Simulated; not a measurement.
Set up this calculation, as the native input.

* Task: phonons
* Functional: PBEsol
* Potentials or basis: built-in PAW
* Cutoff: 420 eV (not typed: the program's choice for these potentials)
* k mesh: 8 × 8 × 4
* Occupations: fermi-dirac, width 0.05 eV
* Spin: no spin polarisation

TePtSe:

```xyz
3
Lattice="3.9077 0.0000 0.0000 -1.9538 3.3841 0.0000 0.0000 0.0000 5.3424" Properties=species:S:1:pos:R:3 pbc="T T T"
Pt    0.0000    2.2561    5.3023
Te    0.0000    0.0000    1.3496
Se    1.9538    1.1280    4.0330
```

The cell comes from a database or a generator and needn't be the stable form of this composition.

These files were run (other wordings do the same):

input.yaml

```yaml
crystal:
  lattice:
    - [3.9076674072, 0.0, 0.0]
    - [-1.9538337036, 3.3841392442, 0.0]
    - [0.0, 0.0, 5.34241448]
  atoms:
    - { symbol: Pt, position: [0.3333333333, 0.6666666667, 0.99248566] }
    - { symbol: Te, position: [0.0, 0.0, 0.25261467] }
    - { symbol: Se, position: [0.6666666667, 0.3333333333, 0.75489867] }
hamiltonian:
  xc: pbesol
  pseudopotentials: { kind: paw }
kpoints:
  mp_grid: { grid: [8, 8, 4] }
scf:
  occupations: { method: fermi_dirac, width: 0.05 }
phonons:
  method: dfpt
```

Potentials or basis: built-in PAW.

Launch:

```sh
$ dft run input.yaml --threads 2 --pin off --max-ram 5632MiB --backend cpu --events-out ev --progress --plain --runs-dir out
```

It gave:

```yaml
Band_gap_on_the_k_mesh: none (metal or under the smearing width)
Highest_phonon_frequency_at_Γ: 186 cm⁻¹
```

Wall time 100 s on 2 threads of Intel(R) Xeon(R) Processor @ 2.50GHz (Skylake/Cascade Lake) (shared host), peak memory 0.88 GiB.
